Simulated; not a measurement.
Computed with an electronic-structure code, DFT PBE, scalar-relativistic, plane waves, PAW. Settings: cutoff 420 eV, Γ-centred meshes spaced at most about 0.3 Å⁻¹ (2π included), Gaussian smearing. No spin polarisation.

These are static total energies at zero pressure.

Compare these two cells of Lu₂Se₃, each relaxed at this level.

A.

```
CELL_PARAMETERS angstrom
0.00000 5.66437 12.02258
4.03665 0.00000 12.02258
4.03665 5.66437 0.00000
ATOMIC_POSITIONS crystal
Lu 0.83347 0.83347 0.66653
Lu 0.66653 0.66653 0.83347
Lu 0.41653 0.41653 0.58347
Lu 0.58347 0.58347 0.41653
Lu 0.49783 0.49783 0.00217
Lu 0.00217 0.00217 0.49783
Lu 0.75217 0.75217 0.24783
Lu 0.24783 0.24783 0.75217
Se 0.99417 0.50583 0.50583
Se 0.50583 0.99417 0.99417
Se 0.25583 0.74417 0.74417
Se 0.74417 0.25583 0.25583
Se 0.67258 0.16470 0.82198
Se 0.82198 0.34074 0.67258
Se 0.34074 0.82198 0.16470
Se 0.16470 0.67258 0.34074
Se 0.57742 0.08530 0.42802
Se 0.42802 0.90926 0.57742
Se 0.90926 0.42802 0.08530
Se 0.08530 0.57742 0.90926
```

B.

```
CELL_PARAMETERS angstrom
2.02506 1.16917 10.94143
-2.02506 1.16917 10.94143
0.00000 -2.33834 10.94143
ATOMIC_POSITIONS crystal
Lu 0.72327 0.72327 0.72327
Lu 0.27673 0.27673 0.27673
Se 0.43158 0.43158 0.43158
Se 0.56842 0.56842 0.56842
Se 0.00000 0.00000 0.00000
```

**Question.** Which is lower in energy, and by how much?

**Answer.** A is lower, by 68 meV/atom. A has space group Fddd (No. 70), 27.5 Å³/atom and a gap of 1.28 eV on its mesh; B has space group R-3m (No. 166), 31.1 Å³/atom and a gap of 1.91 eV. Counting Se atoms around Lu (those within 1.25 times the shortest such distance or 1.15 times the sum of covalent radii; a plus sign parts nearer from farther groups), A has Lu 6 and B has Lu 3+3. Origin: A, reached from a Materials Project cell; B, invented.

No dispersion correction is applied, so the spacing and binding between layers, chains or molecules are poorly described (R-3m), and this can change margins and order among such cells. Kohn–Sham gaps at this level usually fall short of measured ones. Cells relaxed within their symmetry can be saddle points.
